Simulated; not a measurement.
Input, command and steps of a relaxation.

```yaml
crystal:
  lattice:
    - [1.5129315427, 0.8734914334, 4.712246468]
    - [-1.5129315427, 0.8734914334, 4.712246468]
    - [0.0, -1.7469828669, 4.712246468]
  atoms:
    - { symbol: Ti, position: [0.2464956482, 0.2464956482, 0.2464956482] }
    - { symbol: Ti, position: [0.7535043518, 0.7535043518, 0.7535043518] }
    - { symbol: C, position: [0.5, 0.5, 0.5] }
basis:
  ecutwfc: 420
kpoints:
  mp_grid: { grid: [18, 18, 18] }
hamiltonian:
  xc: pbe
scf:
  occupations: { method: gaussian, width: 0.1 }
output:
  forces: true
  stress: true
  eigenvalues: true
  write_density: true
  write_potential: true
  elf: true
  volumetric_format: npy
relax:
  adjacent_minimum: "off"
  f_tol: 0.01
  max_steps: 30
  cell: { stress_tol: 0.1, fix: [volume] }
```

```bash
dft run input.yaml --threads 1 --pin off --max-ram 2560MiB --backend cpu --events-out ev --progress --plain --runs-dir out
```

Level of theory: DFT PBE, scalar-relativistic, plane waves, PAW.

The volume is held at 0.94 times that of the relaxed cell.

Of 6 frames 5 are shown, positions in Å and forces in eV/Å; the SCF threshold varies from step to step. Steps run on the plane waves of an earlier cell, with a Pulay correction in the pressure. The basis is chosen afresh for the last frame, the zero of the energies, and at times for earlier ones too; energy and pressure step there, also at an unchanged geometry.

```xyz
3
Lattice="1.5129 0.8735 4.7122 -1.5129 0.8735 4.7122 0.0000 -1.7470 4.7122" Properties=species:S:1:pos:R:3:forces:R:3 pbc="T T T" step=1 free_energy_over_end_meV_per_atom=1.91 pressure_GPa=11.11
Ti    0.0000    0.0000    3.4846    0.0000    0.0000    0.3511
Ti    0.0000    0.0000   10.6521    0.0000    0.0000   -0.3511
C     0.0000    0.0000    7.0684    0.0000    0.0000    0.0000
3
Lattice="1.5160 0.8753 4.6930 -1.5160 0.8753 4.6930 0.0000 -1.7506 4.6930" Properties=species:S:1:pos:R:3:forces:R:3 pbc="T T T" step=2 free_energy_over_end_meV_per_atom=0.02 pressure_GPa=9.46
Ti    0.0000    0.0000    3.4874    0.0000    0.0000   -0.0145
Ti    0.0000    0.0000   10.5917    0.0000    0.0000    0.0145
C     0.0000    0.0000    7.0395    0.0000    0.0000    0.0000
3
Lattice="1.5149 0.8746 4.7001 -1.5149 0.8746 4.7001 0.0000 -1.7492 4.7001" Properties=species:S:1:pos:R:3:forces:R:3 pbc="T T T" step=3 free_energy_over_end_meV_per_atom=0.01 pressure_GPa=9.55
Ti    0.0000    0.0000    3.4918    0.0000    0.0000   -0.0046
Ti    0.0000    0.0000   10.6084    0.0000    0.0000    0.0046
C     0.0000    0.0000    7.0501    0.0000    0.0000    0.0000
3
Lattice="1.5149 0.8746 4.7001 -1.5149 0.8746 4.7001 0.0000 -1.7492 4.7001" Properties=species:S:1:pos:R:3:forces:R:3 pbc="T T T" step=4 free_energy_over_end_meV_per_atom=0.00 pressure_GPa=9.55
Ti    0.0000    0.0000    3.4918    0.0000    0.0000   -0.0046
Ti    0.0000    0.0000   10.6084    0.0000    0.0000    0.0046
C     0.0000    0.0000    7.0501    0.0000    0.0000    0.0000
3
Lattice="1.5152 0.8748 4.6979 -1.5152 0.8748 4.6979 0.0000 -1.7497 4.6979" Properties=species:S:1:pos:R:3:forces:R:3 pbc="T T T" step=6 free_energy_over_end_meV_per_atom=0.00 pressure_GPa=9.55
Ti    0.0000    0.0000    3.4901    0.0000    0.0000    0.0005
Ti    0.0000    0.0000   10.6035    0.0000    0.0000   -0.0005
C     0.0000    0.0000    7.0468    0.0000    0.0000    0.0000
```

Time: 2.4 min on 1 thread of Intel(R) Xeon(R) Platinum 8259CL CPU @ 2.50GHz (Skylake/Cascade Lake), on a shared host, peak memory 0.78 GiB.